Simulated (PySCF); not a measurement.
# InTe (Fm-3m) in PySCF: settings compared

One crystal, InTe, is run at these levels: PBE, PBEsol; tasks: band structure, single point, equation of state.

All numbers are computed with PySCF 2.14.0; they aren't measurements. Logs are shortened: lines on timing, memory, paths and dates and some standing lists are left out, and cuts for length are marked.

## Step 1: Starting point

The structure is cubic, space group Fm-3m (No. 225). Conventional cell: a = 6.160 Å, b = 6.160 Å, c = 6.160 Å, α = 90.00°, β = 90.00°, γ = 90.00°. Te (site symmetry m-3m) has 6 In at 3.08 Å as nearest neighbours. In (site symmetry m-3m) is surrounded by 6 Te at 3.08 Å.

## Step 2: Band structure, PBE

The input, run.py:

```python
import json
import numpy as np
from pyscf.pbc import gto, scf, dft, df

cell = gto.Cell()
cell.basis = {'In': 'DZVP-MOLOPT-SR-GTH-q13', 'Te': 'DZVP-MOLOPT-SR-GTH-q6'}
cell.pseudo = {'In': 'GTH-PBE-q13', 'Te': 'GTH-PBE-q6'}
cell.fromfile('InTe.cif')
cell.ke_cutoff = 93  # hartree
cell.exp_to_discard = 0.02
cell.precision = 1e-08
cell.space_group_symmetry = True
cell.symmorphic = False
cell.max_memory = 5040  # MB
cell.verbose = 4
cell.build()

res = {}
kpts = cell.make_kpts([2, 2, 2], space_group_symmetry=True, time_reversal_symmetry=True)
cell.space_group_symmetry = False  # the mesh holds the operations; no search on the supercells of the integral code
mf = dft.KRKS(cell, kpts, xc='pbe')
mf = mf.multigrid_numint()
mf = mf.smearing(sigma=0.00183747, method='fermi')  # hartree
mf.conv_tol = 1e-07
mf.max_cycle = 60

mf.kernel()
res.update(converged=bool(mf.converged), e_tot=mf.e_tot, nelec=cell.nelectron, nao=cell.nao, mesh=list(map(int, cell.mesh)), a=cell.lattice_vectors().tolist(), coords=cell.atom_coords().tolist(),
           mo_energy=[np.real(x).tolist() for x in mf.mo_energy], mo_occ=[np.real(x).tolist() for x in mf.mo_occ])
res.update(e_free=mf.e_free, e_zero=mf.e_zero)
res.update(kpts=kpts.kpts_scaled_ibz.tolist(), weights=kpts.weights_ibz.tolist())
res['parts'] = {k: float(np.real(v)) for k, v in mf.scf_summary.items() if np.isscalar(v)}
json.dump(res, open('results.json', 'w'))
if not mf.converged:
    raise SystemExit('SCF not converged')

print('levels (eV)')
for i, kp in enumerate(res['kpts'][:40]):
    print('k %7.4f %7.4f %7.4f  ' % tuple(kp), ' '.join('%.3f' % (x * 27.211386) for x in res['mo_energy'][i][:15]))

mf = mf.to_khf()  # unfold to the whole mesh
kpts = mf.kpts
# Mulliken populations
dm, s = np.asarray(mf.make_rdm1()), np.asarray(mf.get_ovlp())
sites = cell.aoslice_by_atom()[:, 2:]
tot = np.einsum('kij,kji->i', dm, s).real / len(kpts)
res['mulliken'] = [cell.atom_charge(i) - tot[a0:a1].sum() for i, (a0, a1) in enumerate(sites)]
print('Mulliken charges', np.round(res['mulliken'], 5))

scaled = np.array([[0.0, 0.0, 0.0], [0.1, 0.0, 0.1], [0.2, 0.0, 0.2], [0.3, 0.0, 0.3], [0.4, 0.0, 0.4], [0.5, 0.0, 0.5], [0.5, 0.125, 0.625], [0.5, 0.25, 0.75], [0.375, 0.375, 0.75], [0.3125, 0.3125, 0.625], [0.25, 0.25, 0.5], [0.1875, 0.1875, 0.375], [0.125, 0.125, 0.25], [0.0625, 0.0625, 0.125], [0.0, 0.0, 0.0], [0.1, 0.1, 0.1], [0.2, 0.2, 0.2], [0.3, 0.3, 0.3], [0.4, 0.4, 0.4], [0.5, 0.5, 0.5], [0.53125, 0.4375, 0.53125], [0.5625, 0.375, 0.5625], [0.59375, 0.3125, 0.59375], [0.625, 0.25, 0.625], [0.5625, 0.25, 0.6875], [0.5, 0.25, 0.75], [0.5, 0.3, 0.7], [0.5, 0.35, 0.65], [0.5, 0.4, 0.6], [0.5, 0.45, 0.55], [0.5, 0.5, 0.5], [0.475, 0.475, 0.55], [0.45, 0.45, 0.6], [0.425, 0.425, 0.65], [0.4, 0.4, 0.7], [0.375, 0.375, 0.75], [0.625, 0.25, 0.625], [0.583333, 0.166667, 0.583333], [0.541667, 0.083333, 0.541667], [0.5, 0.0, 0.5]])  # GXWKGLUWLK,UX
e_kn = mf.get_bands(cell.get_abs_kpts(scaled))[0]
res.update(band_k=np.asarray(scaled).tolist(), bands=np.asarray(e_kn).real.tolist())
for kp, e in zip(scaled, np.asarray(e_kn).real):
    print('k %7.4f %7.4f %7.4f  ' % tuple(kp), ' '.join('%8.3f' % (x * 27.211386) for x in e[:16]))

# density on a uniform mesh
grids = dft.gen_grid.UniformGrids(cell)
grids.mesh = [23, 23, 23]
grids.build()
ni = dft.numint.KNumInt()
rho = [ni.get_rho(cell, x, grids, kpts) for x in [dm]]
np.save('rho.npy', np.reshape(rho, (-1, *grids.mesh)))
res['done'] = True
json.dump(res, open('results.json', 'w'))
```

The input, InTe.cif:

```cif
data_InTe
_cell_length_a 4.35577777
_cell_length_b 4.35577777
_cell_length_c 4.35577777
_cell_angle_alpha 60.00000000
_cell_angle_beta 60.00000000
_cell_angle_gamma 60.00000000
_space_group_name_H-M_alt 'P1'
_space_group_name_Hall 'P 1'
_space_group_IT_number 1
loop_
_space_group_symop_operation_xyz
'x,y,z'
loop_
_atom_site_label
_atom_site_type_symbol
_atom_site_symmetry_multiplicity
_atom_site_Wyckoff_symbol
_atom_site_fract_x
_atom_site_fract_y
_atom_site_fract_z
_atom_site_occupancy
Te1 Te 1 a 0.5000000000 0.5000000000 0.5000000000 1
In1 In 1 a 0.0000000000 0.0000000000 0.0000000000 1
```

Potentials or basis: DZVP-MOLOPT-SR/GTH-PBE (potentials made for PBE).

Started as:

```
> OMP_NUM_THREADS=4 python -u run.py > log
```

Output:

```text
pyscf/pbc/gto/cell.py:1403: UserWarning: Electron number 19 and spin 0 are not consistent in cell

  warnings.warn('Electron number %d and spin %d are not consistent '
Discarded 0 diffused primitive functions, 0 contracted functions
time reversal: False
k-points in IBZ                         weights
  0:  0.000000,  0.000000,  0.000000    1/8
  1:  0.500000,  0.500000, -0.000000    3/8
  2:  0.500000,  0.500000,  0.500000    4/8

******** <class 'pyscf.pbc.scf.smearing.SmearingKsymAdaptedKRKS'> ********
method = SmearingKsymAdaptedKRKS
initial guess = minao
damping factor = 0
level_shift factor = 0
DIIS = <class 'pyscf.scf.diis.CDIIS'>
diis_start_cycle = 1
diis_space = 8
diis_damp = 0
SCF conv_tol = 1e-07
SCF conv_tol_grad = None
SCF max_cycles = 60
direct_scf = True
direct_scf_tol = 1e-13

******** PBC SCF flags ********
N kpts (BZ) = 8
N kpts (IBZ) = 3
Exchange divergence treatment (exxdiv) = ewald
    madelung (= occupied orbital energy shift) = 0.19693218555253572
    Total energy shift due to Ewald probe charge = -1/2 * Nelec*madelung = -1.87085576275
DF object = <pyscf.pbc.df.fft.FFTDF object>
XC functionals = pbe
small_rho_cutoff = 0
Uniform grid, mesh = [37 37 37]
Set gradient conv threshold to 0.000316228
nelec by numeric integration = 18.997449976465624
init E= -64.5028530715651
    sigma = 0.00183747  Optimized mu = 0.312681768103  entropy = 2.65273250545e-09
nelec by numeric integration = 18.999999999996696
    Total E(T) = -64.4696689244867  Free energy = -64.4696689244916  E0 = -64.4696689244891
cycle= 1 E= -64.4696689244867  delta_E= 0.0332  |g|= 0.164  |ddm|= 4.52
    sigma = 0.00183747  Optimized mu = 0.320780244778  entropy = 1.13263584984e-07
nelec by numeric integration = 18.999999999998547
    Total E(T) = -64.4700817071128  Free energy = -64.4700817073209  E0 = -64.4700817072169
cycle= 2 E= -64.4700817071128  delta_E= -0.000413  |g|= 0.156  |ddm|= 0.89
    sigma = 0.00183747  Optimized mu = 0.315893996623  entropy = 1.11925440564e-08
nelec by numeric integration = 18.99999999999765
    Total E(T) = -64.4745931792644  Free energy = -64.474593179285  E0 = -64.4745931792747
cycle= 3 E= -64.4745931792644  delta_E= -0.00451  |g|= 0.0027  |ddm|= 0.448
    sigma = 0.00183747  Optimized mu = 0.316238988044  entropy = 1.19868290449e-08
nelec by numeric integration = 18.999999999997605
    Total E(T) = -64.4745947405088  Free energy = -64.4745947405308  E0 = -64.4745947405198
cycle= 4 E= -64.4745947405088  delta_E= -1.56e-06  |g|= 0.000676  |ddm|= 0.0128
    sigma = 0.00183747  Optimized mu = 0.316196375303  entropy = 1.17310644146e-08
nelec by numeric integration = 18.999999999997616
    Total E(T) = -64.474594877054  Free energy = -64.4745948770755  E0 = -64.4745948770648
cycle= 5 E= -64.474594877054  delta_E= -1.37e-07  |g|= 3.36e-05  |ddm|= 0.00277
    sigma = 0.00183747  Optimized mu = 0.31619790549  entropy = 1.17381601964e-08
nelec by numeric integration = 18.999999999997613
    Total E(T) = -64.4745948772228  Free energy = -64.4745948772444  E0 = -64.4745948772336
cycle= 6 E= -64.4745948772228  delta_E= -1.69e-10  |g|= 1.1e-07  |ddm|= 0.000108
    sigma = 0.00183747  Optimized mu = 0.316197933307  entropy = 1.17381418213e-08
nelec by numeric integration = 18.999999999997627
    Total E(T) = -64.4745948772209  Free energy = -64.4745948772425  E0 = -64.4745948772317
Extra cycle  E= -64.4745948772209  delta_E= 1.86e-12  |g|= 6.82e-08  |ddm|= 8.02e-07
converged SCF energy = -64.4745948772209
levels (eV)
k  0.0000  0.0000  0.0000   -6.580 -6.580 -6.562 -6.562 -6.561 -3.746 6.330 7.167 7.167 7.167 14.170 14.170 14.170 14.723 14.724
k  0.5000  0.5000 -0.0000   -6.727 -6.579 -6.563 -6.520 -6.520 -1.864 3.365 4.320 5.422 5.422 11.650 15.867 15.867 17.021 19.586
k  0.5000  0.5000  0.5000   -6.607 -6.607 -6.562 -6.534 -6.534 -2.468 1.487 7.464 7.464 9.710 10.388 10.388 10.819 19.002 19.002
Mulliken charges [-0.00004  0.00004]
nelec by numeric integration = 18.99999999999762
k  0.0000  0.0000  0.0000     -6.580   -6.580   -6.562   -6.562   -6.561   -3.746    6.330    7.167    7.167    7.167   14.170   14.170   14.170   14.723   14.724   14.724
k  0.1000  0.0000  0.1000     -6.588   -6.579   -6.563   -6.558   -6.558   -3.647    5.280    6.952    6.952    8.488   12.295   13.897   13.897   14.076   15.663   15.663
k  0.2000  0.0000  0.2000     -6.616   -6.574   -6.568   -6.548   -6.548   -3.294    4.266    6.454    6.454    8.833   11.437   13.066   14.093   14.093   17.369   17.369
k  0.3000  0.0000  0.3000     -6.663   -6.573   -6.569   -6.535   -6.535   -2.739    3.611    5.929    5.929    6.825   12.282   13.544   14.725   14.725   18.601   19.500
k  0.4000  0.0000  0.4000     -6.708   -6.577   -6.564   -6.525   -6.524   -2.146    3.335    5.105    5.556    5.556   11.808   15.486   15.486   15.845   19.270   21.417
k  0.5000  0.0000  0.5000     -6.727   -6.579   -6.563   -6.520   -6.520   -1.864    3.365    4.320    5.422    5.422   11.650   15.867   15.867   17.021   19.586   21.842
[... 32 lines left out ...]
k  0.5417  0.0833  0.5417     -6.722   -6.577   -6.565   -6.522   -6.521   -1.865    3.416    3.908    5.485    5.827   11.839   15.407   15.668   16.840   20.144   21.303
k  0.5000  0.0000  0.5000     -6.727   -6.579   -6.563   -6.520   -6.520   -1.864    3.365    4.320    5.422    5.422   11.650   15.867   15.867   17.021   19.586   21.842
```

It took 3.4 min on 4 threads of Arm Neoverse V1, shared host; peak memory 0.87 GiB.

Results:

- Free energy: -1754.4431 eV
- Band gap on the k mesh: none (metal or under the smearing width)

Levels at the corners of the path, in eV from the Fermi level:
```tsv
point	band 7	band 8	band 9	band 10	band 11	band 12	band 13	band 14
Γ	-2.27	-1.44	-1.44	-1.44	5.57	5.57	5.57	6.12
X	-5.24	-4.28	-3.18	-3.18	3.05	7.26	7.26	8.42
W	-5.69	-4.40	-4.40	0.45	2.50	5.73	5.73	8.85
K	-5.89	-4.79	-2.64	-1.49	4.29	4.84	6.42	7.13
Γ	-2.27	-1.44	-1.44	-1.44	5.57	5.57	5.57	6.12
L	-7.12	-1.14	-1.14	1.11	1.78	1.78	2.21	10.40
U	-5.89	-4.79	-2.64	-1.49	4.29	4.84	6.42	7.13
W	-5.69	-4.40	-4.40	0.45	2.50	5.73	5.73	8.85
L	-7.12	-1.14	-1.14	1.11	1.78	1.78	2.21	10.40
K	-5.89	-4.79	-2.64	-1.49	4.29	4.84	6.42	7.13
U	-5.89	-4.79	-2.64	-1.49	4.29	4.84	6.42	7.13
X	-5.24	-4.28	-3.18	-3.18	3.05	7.26	7.26	8.42
```

Caveat: the k mesh is coarse (spacing up to 0.88 Å⁻¹), so the values aren't converged; Mulliken charges move with the basis; spin-orbit coupling is left out, which moves the levels of the heavy elements; the basis of atomic orbitals isn't converged, which shifts pressures, moduli and gaps.

## Step 3: Single point, PBEsol, 27.47 Å³/atom (volume scaled by 0.94)

The input, run.py:

```python
import json
import numpy as np
from pyscf.pbc import gto, scf, dft, df

cell = gto.Cell()
cell.basis = {'In': 'DZVP-MOLOPT-SR-GTH-q13', 'Te': 'DZVP-MOLOPT-SR-GTH-q6'}
cell.pseudo = {'In': 'GTH-PBE-q13', 'Te': 'GTH-PBE-q6'}
cell.fromfile('InTe.cif')
cell.ke_cutoff = 93  # hartree
cell.exp_to_discard = 0.02
cell.precision = 1e-08
cell.space_group_symmetry = True
cell.symmorphic = False
cell.max_memory = 5040  # MB
cell.verbose = 4
cell.build()

res = {}
kpts = cell.make_kpts([2, 2, 2], space_group_symmetry=True, time_reversal_symmetry=True)
cell.space_group_symmetry = False  # the mesh holds the operations; no search on the supercells of the integral code
mf = dft.KRKS(cell, kpts, xc='pbesol')
mf = mf.multigrid_numint()
mf = mf.smearing(sigma=0.00183747, method='fermi')  # hartree
mf.conv_tol = 1e-07
mf.max_cycle = 60

mf.kernel()
res.update(converged=bool(mf.converged), e_tot=mf.e_tot, nelec=cell.nelectron, nao=cell.nao, mesh=list(map(int, cell.mesh)), a=cell.lattice_vectors().tolist(), coords=cell.atom_coords().tolist(),
           mo_energy=[np.real(x).tolist() for x in mf.mo_energy], mo_occ=[np.real(x).tolist() for x in mf.mo_occ])
res.update(e_free=mf.e_free, e_zero=mf.e_zero)
res.update(kpts=kpts.kpts_scaled_ibz.tolist(), weights=kpts.weights_ibz.tolist())
res['parts'] = {k: float(np.real(v)) for k, v in mf.scf_summary.items() if np.isscalar(v)}
json.dump(res, open('results.json', 'w'))
if not mf.converged:
    raise SystemExit('SCF not converged')

print('levels (eV)')
for i, kp in enumerate(res['kpts'][:40]):
    print('k %7.4f %7.4f %7.4f  ' % tuple(kp), ' '.join('%.3f' % (x * 27.211386) for x in res['mo_energy'][i][:15]))

mf = mf.to_khf()  # unfold to the whole mesh
kpts = mf.kpts
# Mulliken populations
dm, s = np.asarray(mf.make_rdm1()), np.asarray(mf.get_ovlp())
sites = cell.aoslice_by_atom()[:, 2:]
tot = np.einsum('kij,kji->i', dm, s).real / len(kpts)
res['mulliken'] = [cell.atom_charge(i) - tot[a0:a1].sum() for i, (a0, a1) in enumerate(sites)]
print('Mulliken charges', np.round(res['mulliken'], 5))
res['done'] = True
json.dump(res, open('results.json', 'w'))
```

Edit InTe.cif of step 2 so:

```diff
@@ -1,5 +1,5 @@
 data_InTe
-_cell_length_a 4.35577777
-_cell_length_b 4.35577777
-_cell_length_c 4.35577777
+_cell_length_a 4.26685940
+_cell_length_b 4.26685940
+_cell_length_c 4.26685940
 _cell_angle_alpha 60.00000000
```

Potentials or basis: DZVP-MOLOPT-SR/GTH-PBE (potentials made for PBE).

Started as:

```
> OMP_NUM_THREADS=4 python -u run.py > log
```

It took 2.8 min on 4 threads of Arm Neoverse V1, shared host; peak memory 0.52 GiB.

The run converged. Its results:

```
Free energy            : -1751.1071 eV
Band gap on the k mesh : none (metal or under the smearing width)
Mulliken charges       : Te +0.13; In -0.13 e
```

Caveat: the k mesh is coarse (spacing up to 0.90 Å⁻¹), so the values aren't converged; Mulliken charges move with the basis; the potentials were made for another functional, which shifts forces and pressure; the basis of atomic orbitals isn't converged, which shifts pressures, moduli and gaps.

## Step 4: Single point, PBEsol, 28.05 Å³/atom (volume scaled by 0.96)

run.py is that of step 3.

Edit InTe.cif of step 3 so:

```diff
@@ -1,5 +1,5 @@
 data_InTe
-_cell_length_a 4.26685940
-_cell_length_b 4.26685940
-_cell_length_c 4.26685940
+_cell_length_a 4.29690869
+_cell_length_b 4.29690869
+_cell_length_c 4.29690869
 _cell_angle_alpha 60.00000000
```

Started as:

```
> OMP_NUM_THREADS=4 python -u run.py > log
```

Run time: 2.6 min. Hardware: 4 threads of Arm Neoverse V1, shared host; peak memory 0.52 GiB.

It converged, with:

| Item | Value |
| --- | --- |
| Free energy | -1751.1946 eV |
| Band gap on the k mesh | none (metal or under the smearing width) |
| Mulliken charges | Te +0.11; In -0.11 e |

Caveat: the k mesh is coarse (spacing up to 0.90 Å⁻¹), so the values aren't converged; Mulliken charges move with the basis; the potentials were made for another functional, which shifts forces and pressure; the basis of atomic orbitals isn't converged, which shifts pressures, moduli and gaps.

## Step 5: Single point, PBEsol, 28.63 Å³/atom (volume scaled by 0.98)

run.py is that of step 4.

Edit InTe.cif of step 4 so:

```diff
@@ -1,5 +1,5 @@
 data_InTe
-_cell_length_a 4.29690869
-_cell_length_b 4.29690869
-_cell_length_c 4.29690869
+_cell_length_a 4.32654348
+_cell_length_b 4.32654348
+_cell_length_c 4.32654348
 _cell_angle_alpha 60.00000000
```

Started as:

```
> OMP_NUM_THREADS=4 python -u run.py > log
```

Run time: 3.2 min. Hardware: 4 threads of Arm Neoverse V1, shared host; peak memory 0.5 GiB.

Results (log left out):

| Property | Result |
| --- | --- |
| Free energy | -1751.2681 eV |
| Band gap on the k mesh | none (metal or under the smearing width) |
| Mulliken charges | Te +0.09; In -0.09 e |

Caveat: the k mesh is coarse (spacing up to 0.89 Å⁻¹), so the values aren't converged; Mulliken charges move with the basis; the potentials were made for another functional, which shifts forces and pressure; the basis of atomic orbitals isn't converged, which shifts pressures, moduli and gaps.

## Step 6: Single point, PBEsol, 29.22 Å³/atom

run.py is that of step 5.

Edit InTe.cif of step 5 so:

```diff
@@ -1,5 +1,5 @@
 data_InTe
-_cell_length_a 4.32654348
-_cell_length_b 4.32654348
-_cell_length_c 4.32654348
+_cell_length_a 4.35577777
+_cell_length_b 4.35577777
+_cell_length_c 4.35577777
 _cell_angle_alpha 60.00000000
```

Potentials or basis: DZVP-MOLOPT-SR/GTH-PBE (potentials made for PBE).

Started as:

```
> OMP_NUM_THREADS=4 python -u run.py > log
```

It took 2.7 min on 4 threads of Arm Neoverse V1, shared host; peak memory 0.5 GiB.

The run converged. Its results:

```
Free energy            : -1751.3291 eV
Band gap on the k mesh : none (metal or under the smearing width)
Mulliken charges       : Te +0.07; In -0.07 e
```

Caveat: the k mesh is coarse (spacing up to 0.88 Å⁻¹), so the values aren't converged; Mulliken charges move with the basis; the potentials were made for another functional, which shifts forces and pressure; the basis of atomic orbitals isn't converged, which shifts pressures, moduli and gaps.

## Step 7: Single point, PBEsol, 29.80 Å³/atom (volume scaled by 1.02)

run.py is that of step 6.

Edit InTe.cif of step 6 so:

```diff
@@ -1,5 +1,5 @@
 data_InTe
-_cell_length_a 4.35577777
-_cell_length_b 4.35577777
-_cell_length_c 4.35577777
+_cell_length_a 4.38462482
+_cell_length_b 4.38462482
+_cell_length_c 4.38462482
 _cell_angle_alpha 60.00000000
```

Started as:

```
> OMP_NUM_THREADS=4 python -u run.py > log
```

Wall time 3.1 min (4 threads of Arm Neoverse V1, shared host); peak memory 0.53 GiB.

It converged, with:

- Free energy: -1751.3789 eV
- Band gap on the k mesh: none (metal or under the smearing width)
- Mulliken charges: Te +0.05; In -0.05 e

Caveat: the k mesh is coarse (spacing up to 0.88 Å⁻¹), so the values aren't converged; Mulliken charges move with the basis; the potentials were made for another functional, which shifts forces and pressure; the basis of atomic orbitals isn't converged, which shifts pressures, moduli and gaps.

## Step 8: Single point, PBEsol, 30.39 Å³/atom (volume scaled by 1.04)

run.py is that of step 7.

Edit InTe.cif of step 7 so:

```diff
@@ -1,5 +1,5 @@
 data_InTe
-_cell_length_a 4.38462482
-_cell_length_b 4.38462482
-_cell_length_c 4.38462482
+_cell_length_a 4.41309721
+_cell_length_b 4.41309721
+_cell_length_c 4.41309721
 _cell_angle_alpha 60.00000000
```

Started as:

```
> OMP_NUM_THREADS=4 python -u run.py > log
```

It took 3.5 min on 4 threads of Arm Neoverse V1, shared host; peak memory 0.48 GiB.

It converged, with:

```yaml
Free_energy: -1751.4190 eV
Band_gap_on_the_k_mesh: none (metal or under the smearing width)
Mulliken_charges: Te +0.03; In -0.03 e
```

Caveat: the k mesh is coarse (spacing up to 0.87 Å⁻¹), so the values aren't converged; Mulliken charges move with the basis; the potentials were made for another functional, which shifts forces and pressure; the basis of atomic orbitals isn't converged, which shifts pressures, moduli and gaps.

## Step 9: Single point, PBEsol, 30.97 Å³/atom (volume scaled by 1.06)

run.py is that of step 8.

Edit InTe.cif of step 8 so:

```diff
@@ -1,5 +1,5 @@
 data_InTe
-_cell_length_a 4.41309721
-_cell_length_b 4.41309721
-_cell_length_c 4.41309721
+_cell_length_a 4.44120687
+_cell_length_b 4.44120687
+_cell_length_c 4.44120687
 _cell_angle_alpha 60.00000000
```

Potentials or basis: DZVP-MOLOPT-SR/GTH-PBE (potentials made for PBE).

Started as:

```
> OMP_NUM_THREADS=4 python -u run.py > log
```

Run time: 3.2 min. Hardware: 4 threads of Arm Neoverse V1, shared host; peak memory 0.47 GiB.

The run converged. Its results:

* Free energy: -1751.4491 eV
* Band gap on the k mesh: none (metal or under the smearing width)
* Mulliken charges: Te +0.01; In -0.01 e

Caveat: the k mesh is coarse (spacing up to 0.87 Å⁻¹), so the values aren't converged; Mulliken charges move with the basis; the potentials were made for another functional, which shifts forces and pressure; the basis of atomic orbitals isn't converged, which shifts pressures, moduli and gaps.

## Step 10: Equation of state, PBEsol

This step only gathers the single runs of the series.

The run converged. Its results:

```
Equilibrium volume : 33.18 Å³/atom (rough: see the caveat)
Bulk modulus       : 45 GPa (rough)
```

Energy against volume, from the lowest point:
```tsv
volume (Å³/atom)	energy (meV/atom)
27.465	170.99
28.049	127.25
28.634	90.49
29.218	59.99
29.802	35.11
30.387	15.07
30.971	0.00
```

Caveat: the k mesh is coarse (spacing up to 0.88 Å⁻¹), so the values aren't converged; the minimum lies near or beyond the end of the volumes run; the potentials were made for another functional, which shifts forces and pressure; the basis of atomic orbitals isn't converged, which shifts pressures, moduli and gaps. Spin-orbit coupling is left out, which matters for the levels of Te.
